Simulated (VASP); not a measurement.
**CsH: single point with PBE**

The system is CsH.

```
CELL_PARAMETERS angstrom
3.70137 0.00000 0.00000
0.00000 3.70137 0.00000
0.00000 0.00000 3.70137
ATOMIC_POSITIONS crystal
Cs 0.00000 0.00000 0.00000
H 0.50000 0.50000 0.50000
```

The cell comes from a database or a generator and needn't be the stable form of this composition.

The cell isn't the ideal one: strained and moved within the space group.

```
Program                : VASP 6.6.1
Task                   : single point
Functional             : PBE
Potentials or basis    : VASP PAW PBE potentials, release 64 (Cs_sv, H)
Cutoff                 : 520 eV
k mesh                 : 8 × 8 × 8
Occupations            : gaussian, width 0.02 eV
Spin                   : no spin polarisation
Dipole correction      : no
Further INCAR settings : ALGO = Fast; EDIFF = 1e-06; NBANDS = 12
```

The pressure is 2.0 GPa. The band gap on the k mesh is 2.67 eV, direct.

Levels at points of the mesh, in eV from the valence-band top:
```csv
k point,band 3,band 4,band 5,band 6,band 7,band 8
"(0.00, 0.00, 0.00)",-7.66,-7.66,-2.03,3.36,3.36,7.93
"(0.50, 0.00, 0.00)",-7.46,-7.46,-0.13,2.86,4.21,6.33
"(0.50, 0.50, 0.00)",-9.13,-7.28,-1.42,4.67,6.68,7.35
"(0.50, 0.50, 0.50)",-8.84,-8.84,0.00,2.67,2.67,2.67
```

Run time: 7.5 s on 1 thread of Intel(R) Xeon(R) 6975P-C (Granite Rapids), with other jobs on the host, peak memory 0.16 GiB.

Caveat: spin-orbit coupling is left out, which moves the levels of the heavy elements. A k mesh can miss the band edges.
